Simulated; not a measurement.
**Bi, one cell by several methods**

```
Bi
1.0
     4.65841    0.00000    0.00000
     0.00000    4.52639    0.00000
    -0.34597    0.00000    6.51195
Bi
4
Direct
  0.75011 0.75000 0.75112
  0.24989 0.25000 0.24888
  0.74863 0.75000 0.25127
  0.25137 0.25000 0.74873
```

Atoms are numbered in the order listed.

Structure from Materials Project entry mp-567597 (possibly hypothetical), not relaxed further.

Spin–orbit coupling is left out, though it moves levels of the heavy atoms by tenths of an eV or more.

All numbers are computed: DFT, r2SCAN, PAW with the program's default frozen-core files, scalar-relativistic; DFT, r2SCAN, all-electron LAPW, scalar-relativistic.

For PAW: a Γ-centred 7×7×5 k mesh, Fermi–Dirac smearing of 0.08 eV, cutoff 500 eV, no spin polarisation; the PAW files were made with PBE, and the program remakes their frozen cores for this functional. LAPW targets a basis error of 1 meV/atom. The runs share mesh, smearing and spin set-up. Plane-wave (PAW) pressures include the program's estimate of the Pulay term.

Stress and pressure are positive in compression.

Levels count from the Fermi level.

PAW results:

```json
{"quantity": "pressure (GPa)", "PAW": "0.05"}
{"quantity": "stress xx (GPa)", "PAW": "-0.04"}
{"quantity": "stress yy (GPa)", "PAW": "0.54"}
{"quantity": "stress zz (GPa)", "PAW": "-0.34"}
{"quantity": "stress xz (GPa)", "PAW": "0.43"}
{"quantity": "highest filled level at C2 (eV)", "PAW": "-3.044"}
{"quantity": "lowest empty level at C2 (eV)", "PAW": "3.166"}
{"quantity": "highest filled level at B (eV)", "PAW": "-1.799"}
{"quantity": "lowest empty level at B (eV)", "PAW": "2.162"}
{"quantity": "highest filled level at A (eV)", "PAW": "-0.120"}
{"quantity": "lowest empty level at A (eV)", "PAW": "0.037"}
```

(1) What does all-electron LAPW give for the same quantities?

Answers

(1) 
```csv
quantity,LAPW
pressure (GPa),0.06
stress xx (GPa),-0.03
stress yy (GPa),0.55
stress zz (GPa),-0.33
stress xz (GPa),0.43
highest filled level at C2 (eV),-3.044
lowest empty level at C2 (eV),3.169
highest filled level at B (eV),-1.799
lowest empty level at B (eV),2.161
highest filled level at A (eV),-0.120
lowest empty level at A (eV),0.037
```

Of two timed runs behind this (inputs of 4 atoms), the shorter needed 1.7 min of wall time and the longer 4.6 min, on one thread (processor not recorded). Launch command: `dft run input.yaml --threads 1 --pin off --max-ram 4096MiB --backend cpu --events-out ev --progress --plain --runs-dir out`. The program was a development build.
